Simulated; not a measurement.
HgTe:

```
Hg Te
1.0
     4.65544    0.00000    0.00000
    -2.32772    4.03173    0.00000
     0.00000    0.00000   10.42319
Hg Te
3 3
Direct
  0.68386 0.00000 0.33333
  0.00000 0.68386 0.66667
  0.31614 0.31614 0.00000
  0.51443 0.00000 0.83333
  0.00000 0.51443 0.16667
  0.48557 0.48557 0.50000
```

Measurements of this composition are mostly on another form, of space group No. 216.

Base run:

| Property | Result |
| --- | --- |
| Program | unnamed code |
| Functional | PBEsol |
| Potentials or basis | all-electron LAPW, scalar-relativistic |
| Cutoff | 257 eV (chosen from the basis error) |
| Basis error allowed | 0.002 eV/atom |
| k mesh | 7 × 7 × 3 |
| Occupations | fermi-dirac, width 0.05 eV |
| Spin | no spin polarisation |

Its results: band gap on the k mesh 0.64 eV, indirect (least direct gap 0.79 eV); pressure -1.7 GPa; largest force 0.031 eV/Å.

Task: The run is repeated on the same cell with these changes: functional from PBEsol to r2SCAN. What comes out?

Result: Band gap on the k mesh 0.90 eV, indirect (least direct gap 1.05 eV); pressure -0.2 GPa; largest force 0.036 eV/Å.

r2SCAN gives the wider gap, since meta-GGAs in the generalised Kohn-Sham scheme recover part of the derivative discontinuity.

Caveats: spin-orbit coupling is left out, which moves the levels of the heavy elements.

Wall times with 6 atoms in the input: PBEsol band structure, 4.3 min; r2SCAN band structure, 4.5 min. They ran on 4 threads of AMD EPYC 7571. Launch command: `dft run input.yaml --threads 4 --pin off --max-ram 12288MiB --backend cpu --events-out ev --progress --plain --runs-dir out`. This isn't a like-for-like benchmark. The hosts were shared, and the program was a development build.
